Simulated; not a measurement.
## KTaF₆: do the settings matter for the field gradients?

This input was run with an electronic-structure code:

```yaml
crystal:
  lattice:
    - [5.23204478, 0.0, 0.0]
    - [0.0, 5.23204478, 0.0]
    - [0.0, 0.0, 9.65227605]
  atoms:
    - { symbol: K, position: [0.0, 0.0, 0.0] }
    - { symbol: K, position: [0.0, 0.0, 0.5] }
    - { symbol: Ta, position: [0.5, 0.5, 0.25] }
    - { symbol: Ta, position: [0.5, 0.5, 0.75] }
    - { symbol: F, position: [0.24046064, 0.24046064, 0.25] }
    - { symbol: F, position: [0.75953936, 0.75953936, 0.25] }
    - { symbol: F, position: [0.24046064, 0.75953936, 0.75] }
    - { symbol: F, position: [0.75953936, 0.24046064, 0.75] }
    - { symbol: F, position: [0.31543941, 0.68226071, 0.11088342] }
    - { symbol: F, position: [0.68456059, 0.31773929, 0.11088342] }
    - { symbol: F, position: [0.68226071, 0.68456059, 0.88911658] }
    - { symbol: F, position: [0.31543941, 0.31773929, 0.61088342] }
    - { symbol: F, position: [0.31773929, 0.31543941, 0.88911658] }
    - { symbol: F, position: [0.68456059, 0.68226071, 0.61088342] }
    - { symbol: F, position: [0.68226071, 0.31543941, 0.38911658] }
    - { symbol: F, position: [0.31773929, 0.68456059, 0.38911658] }
kpoints:
  mp_grid: { grid: [4, 4, 2] }
scf:
  occupations: { method: fermi_dirac, width: 0.02 }
hamiltonian:
  xc: pbe
  pseudopotentials: { kind: paw }
output:
  forces: true
  stress: true
  populations: true
  efg:
    quadrupole_moments_barn: { K: 0.0603, Ta: 3.17 }
    contact_densities: true
basis:
  ecutwfc: "58.8 Ry"
```

It converged. Of its output the block on the nuclei alone is shown, without the SCF iterations, energies, forces and stress (one atom of each set):

```
--- PAW observables at the nuclei: V_zz in 10²¹ V/m², potentials from the cell's mean, atoms counted from 1 ---
  atom   1  K  V_zz =    +0.643579   η = 0.0000   by run symmetry: allowed   C_q = +0.9384 MHz
            electrostatic potential = -2064.684401 V   contact ρ = 34766.180386 e/Å³
  atom   3  Ta V_zz =    -3.591203   η = 0.7259   by run symmetry: allowed   C_q = -275.2666 MHz
            electrostatic potential = -14478.999913 V   contact ρ = 8154534.467543 e/Å³
  atom   5  F  V_zz =    +4.087675   η = 0.2872   by run symmetry: allowed
            electrostatic potential = -735.043066 V   contact ρ = 3127.995796 e/Å³
  atom   9  F  V_zz =    +4.361621   η = 0.1254   by run symmetry: allowed
            electrostatic potential = -735.045090 V   contact ρ = 3127.931448 e/Å³
```

**Question.** Can these gradients be trusted, and how do they compare with a run on standard settings?

**Answer.** They agree with the standard run. Against the standard input the change is `basis.ecutwfc`: not typed → 58.8 Ry. A site carries the number of its first atom; V_zz in 10²¹ V/m².

| site | atom | V_zz standard | η standard | V_zz here | η here |
| --- | --- | --- | --- | --- | --- |
| K | 1 | 0.65 | 0.00 | 0.64 | 0.00 |
| Ta | 3 | -3.59 | 0.73 | -3.59 | 0.73 |
| F5 | 5 | 4.05 | 0.29 | 4.09 | 0.29 |
| F9 | 9 | 4.32 | 0.13 | 4.36 | 0.13 |

The largest change of V_zz is on F9, from 4.32 to 4.36. In per cent, |V_zz| changes by 0 on K, 0 on Ta, +1 on F (all sites that start above 0.5). SCF iterations: 7 and 7.

On the reference run: Without spin–orbit coupling the gradients at and beside Ta can be off by some per cent, at some sites by more. With these PAW files V_zz is typically within 2 to 3 % of all-electron values, but misses above 10 % occur on Ta.

Timing: of two timed runs behind this (inputs of 16 atoms), the shorter took 24 s of wall time and the longer 55 s, on one thread of Arm Neoverse V2. Launch command: `dft run input.yaml --threads 1 --pin off --max-ram 2560MiB --backend cpu --events-out ev --progress --plain --runs-dir out`. The hosts were shared, and the program was a development build.
